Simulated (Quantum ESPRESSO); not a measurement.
## NiO2: equation of state with PBEsol

The system is NiO2.

```xyz
3
Lattice="2.4377 -1.4070 0.0000 2.4377 1.4070 0.0000 -1.6073 0.0000 4.5253" Properties=species:S:1:pos:R:3 pbc="T T T"
Ni    0.0000    0.0000    0.0000
O     0.0413    0.0000    3.4800
O     3.2268    0.0000    1.0453
```

| Property | Result |
| --- | --- |
| Program | Quantum ESPRESSO 7.5 |
| Task | equation of state |
| Functional | PBEsol |
| Potentials or basis | GBRV 1.5 PBEsol |
| Cutoff | 612 eV |
| Density cutoff | 4898 eV |
| k mesh | 11 × 11 × 6 |
| Occupations | fermi-dirac, width 0.05 eV |
| Spin | collinear spin, ferromagnetic start |
| Starting moments | [1.0, 0.0, 0.0] μB |

```
Equilibrium volume                        : 9.43 Å³/atom (rough: see the caveat)
Bulk modulus at fixed shape and positions : 226 GPa (rough)
```

Energy against volume, from the lowest point:
```csv
volume (Å³/atom),energy (meV/atom)
9.727,0.00
9.934,11.01
10.141,26.74
10.348,46.63
10.555,70.19
10.762,96.98
10.969,126.61
```

All runs of the series together: 10 min on 2 threads of Intel(R) Xeon(R) Platinum 8559C (Emerald Rapids), on a shared host.

Caveat: the minimum lies near or beyond the end of the volumes run; the cell was scaled at fixed shape and fractional positions, which overstates the stiffness of a crystal with free parameters, most of all of layers and chains.
